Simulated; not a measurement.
Runs of the program on Te2Mo. The cell holds a slab with vacuum, 12 atoms: a = 3.561 Å, b = 3.561 Å, c = 38.990 Å, α = 90.00°, β = 90.00°, γ = 120.00°.

| task | level | U | cell | k mesh | hubbard projectors | double counting | gap on the mesh (eV) | relaxed volume (Å³/atom) | largest force (eV/Å) |
| --- | --- | --- | --- | --- | --- | --- | --- | --- | --- |
| relaxation of cell and atoms | BLYP | - | relaxed | 9 × 9 × 1 | - | - | 0.86 | 41.21 | 0.01 |
| single point | PBEsol+U | Mo d U = 8 eV | as given | 7 × 7 × 1 | ortho-atomic (the default) | fll (the default) | none | - | (a) |
| single point | PBEsol+U | Mo d U = 6 eV | as given | 7 × 7 × 1 | ortho-atomic (the default) | fll (the default) | 0.94 | - | 0.32 |
| relaxation of cell and atoms | RPBE+D3(BJ) | - | relaxed | 9 × 9 × 1 | - | - | none | 17.90 | - |
| single point | PBEsol+U | Mo d U = 5 eV | as given | 7 × 7 × 1 | ortho-atomic (the default) | fll (the default) | 1.11 | - | (b) |

Alike in all rows: potentials or basis built-in PAW; no spin polarisation; cutoff (eV) 420; smearing fermi-dirac 0.05 eV.

Problem. Fill in the values left out.

Solution. (a) 0.20; (b) 0.27.

Caveats: the PAW data sets come from PBE, with cores solved anew for the run's functional, which leaves a small shift of forces and pressure; odd divisions of the mesh miss points on the zone boundary, where band edges often lie, so the gap on the mesh can be too wide (some runs); spin-orbit coupling is left out, which moves the levels of the heavy elements (some runs); the U is typed as a test and isn't derived for this compound (some runs); the volume moved by over 15 % (some runs); the plane-wave basis is chosen anew once the cell has moved, so the energies of steps on either side of that aren't comparable (some runs); without dispersion, layers of such crystals drift apart on relaxing, which shifts levels and gaps (some runs).

A k mesh can miss the band edges, and the runs leave out spin-orbit coupling on Mo, Te.

A gap of «none» marks a metal or a gap under the smearing width.

Runs at the PBE level aren't shown here.

Wall-clock times with 12 atoms in the input: PBEsol+U single point (3 runs), 15 s to 3.1 min each on 4 threads of AMD EPYC 7R43 (Zen 3); BLYP cell relaxation, 6.4 min on 4 threads of Arm Neoverse V1; RPBE+D3(BJ) cell relaxation, 7.8 min on 4 threads of Arm Neoverse V1. Launch command: `dft run input.yaml --threads 4 --pin off --max-ram 11264MiB --backend cpu --events-out ev --progress --plain --runs-dir out`. Each time covers all that its run computed. The hosts were shared, so the times are rough. The program was a development build.
